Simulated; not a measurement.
A surface is cut from this relaxed crystal of YGa$_{2}$:

```cif
data_structure
_symmetry_space_group_name_H-M 'P6/mmm'
_symmetry_Int_Tables_number 191
_cell_length_a 4.2172
_cell_length_b 4.2172
_cell_length_c 4.1161
_cell_angle_alpha 90.000
_cell_angle_beta 90.000
_cell_angle_gamma 120.000
_cell_volume 63.40
loop_
_atom_site_label
_atom_site_type_symbol
_atom_site_symmetry_multiplicity
_atom_site_Wyckoff_symbol
_atom_site_fract_x
_atom_site_fract_y
_atom_site_fract_z
_atom_site_occupancy
Y1 Y 1 a 0.00000 0.00000 0.00000 1
Ga1 Ga 2 d 0.33333 0.66667 0.50000 1
```

Miller indices refer to the conventional cell of P6/mmm (No. 191), a = 4.217 Å, b = 4.217 Å, c = 4.116 Å, α = 90.00°, β = 90.00°, γ = 120.00°.

The (100) slab of 12 planes, 13.4 Å thick with 15 Å of vacuum as cut; outer planes Ga (top) and Y (bottom).

These are results of DFT PBE, scalar-relativistic, plane waves, PAW, not measurements. Plane waves to 420 eV, a k mesh through Γ of 9×8×1 on the computed 12-atom cell and Gaussian smearing (0.10 eV); no spin polarisation. A dipole correction removes the field between periodic images along c.

Results for the relaxed slab:

```json
{"Surface energy (mean of both faces)": "1.43 J/m²", "Work function": "4.35 eV (top), 2.64 eV (bottom)", "Dipole of the slab along +c, per cell": "-0.16 e·Å"}
```

Relaxation lowers the energy by 0.229 J/m² a face; the largest move is 0.346 Å.

```csv
plane (bottom to top),atoms,"spacing to next, bulk (Å)",relaxed (Å),change (%)
1,Y,1.217,0.602,-50.6
2,Ga,1.217,1.480,+21.5
3,Ga,1.217,1.150,-5.5
4,Y,1.217,1.287,+5.7
5,Ga,1.217,1.201,-1.4
6,Ga,1.217,1.247,+2.4
7,Y,1.217,1.186,-2.5
8,Ga,1.217,1.252,+2.8
9,Ga,1.217,1.104,-9.3
10,Y,1.217,1.382,+13.5
11,Ga,1.217,1.240,+1.9
12,Ga,,,
```

In some of the runs charge leaks into the vacuum, so their work functions can be off.

Wall times, where recorded: PBE cell relaxation (3 atoms), 25 s on one thread of Intel Xeon Platinum 8488C (Sapphire Rapids); PBE single point (2 runs, 3 to 12 atoms), 13 s to 1.7 min each on one thread (processor not recorded); PBE relaxation (12 atoms), 10 min on one thread (processor not recorded). Each time covers all that its run computed. Some hosts were shared, and the program was a development build.
